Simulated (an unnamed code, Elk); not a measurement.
Core levels of Ca

```xyz
1
Lattice="-2.2400 2.2400 2.2400 2.2400 -2.2400 2.2400 2.2400 2.2400 -2.2400" Properties=species:S:1:pos:R:3 pbc="T T T"
Ca    0.0000    0.0000    0.0000
```

The structure is an experimental refinement, used without relaxation. It was measured hot, at 740 K.

All numbers below come from DFT, PBE, all-electron APW+lo, Dirac cores, scalar-relativistic bands in Elk 11.2.3 with local patches.

The runs use a Γ-centred 9×9×9 k mesh, Fermi–Dirac smearing of 0.0816 eV, R·Kmax = 8 on the mean sphere radius, lmax = 10, no spin polarisation; local orbitals for empty d or f shells were added to the species files; the unnamed code's LAPW agrees with Elk's plain run of this crystal in finding no gap (where the two part, Elk's levels and gaps are left out).

Levels are Kohn–Sham eigenvalues in eV below the Fermi level. Cores are solved by the Dirac equation on point nuclei, without Breit or QED terms; the bands are scalar-relativistic. These are initial-state values: measured binding energies are usually larger (except deep s levels of the heaviest atoms), while splittings and shifts carry over better.

Ca (sphere radius 2.40 bohr, 18.08 e inside): 1s 3944.0, 2s 409.28, 2p1/2 332.12, 2p3/2 328.43

Question: What are the spin–orbit splittings of the core shells of Ca?

Answer: 2p 3.7 eV.

Wall time: unnamed code, 3.6 s on one thread (processor not recorded). Time covers all that its run computed. The unnamed code was a development build.
